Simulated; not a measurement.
Here is a calculation.

Contents of input.yaml:

```yaml
crystal:
  lattice:
    - [0.0, 2.32, 2.32]
    - [2.32, 0.0, 2.32]
    - [2.32, 2.32, 0.0]
  atoms:
    - { symbol: Na, position: [0.0, 0.0, 0.0] }
    - { symbol: F, position: [0.5, 0.5, 0.5] }
kpoints:
  mp_grid: { grid: [10, 10, 10] }
  band_path:
    path:
      - [0.0, 0.0, 0.0]
      - [0.5, 0.0, 0.5]
      - [0.5, 0.25, 0.75]
      - [0.375, 0.375, 0.75]
      - [0.0, 0.0, 0.0]
      - [0.5, 0.5, 0.5]
      - [0.625, 0.25, 0.625]
      - [0.5, 0.25, 0.75]
    npoints: 8
scf:
  occupations: { method: fermi_dirac, width: 0.05 }
hamiltonian:
  xc: r2scan
  pseudopotentials: { kind: all_electron, lapw: { basis_error: 0.001 } }
output:
  forces: true
  stress: true
  eigenvalues: true
```

Potentials or basis: all-electron LAPW, scalar-relativistic.

Command:

```bash
$ dft run input.yaml --threads 1 --pin off --max-ram 3072MiB --backend cpu --events-out ev --progress --plain --runs-dir out
```

Question: Estimate the pressure.

Answer: -1.5 GPa.

Question: Estimate the band gap on the k mesh.

Answer: 7.11 eV, direct.

Question: Estimate the band gap along the path.

Answer: 7.11 eV, direct.

Levels at the corners of the path, in eV from the valence-band top:
```csv
point,band 4,band 5,band 6,band 7,band 8,band 9,band 10,band 11,band 12
Γ,-19.49,-19.49,0.00,0.00,0.00,7.11,20.04,20.04,20.04
X,-19.54,-19.54,-1.26,-0.40,-0.40,14.01,14.09,14.79,21.01
W,-19.58,-19.25,-0.86,-0.86,-0.56,14.05,14.05,16.48,17.98
K,-19.53,-19.28,-1.04,-0.81,-0.37,13.66,14.08,15.93,20.52
Γ,-19.49,-19.49,0.00,0.00,0.00,7.11,20.04,20.04,20.04
L,-19.50,-18.98,-1.54,-0.25,-0.25,11.59,13.40,21.35,21.35
U,-19.53,-19.28,-1.04,-0.81,-0.37,13.66,14.08,15.93,20.52
W,-19.58,-19.25,-0.86,-0.86,-0.56,14.05,14.05,16.48,17.98
```

r2SCAN opens gaps a little over a GGA but as a rule still falls short of measured ones.

A run of the r2SCAN band structure behind this (2 atoms in its input) needed 7.9 s (wall time) on one thread of Intel Xeon Platinum 8259CL (Skylake/Cascade Lake), with a peak memory of 0.34 GiB. The host was shared, so the time is rough. The program was a development build.
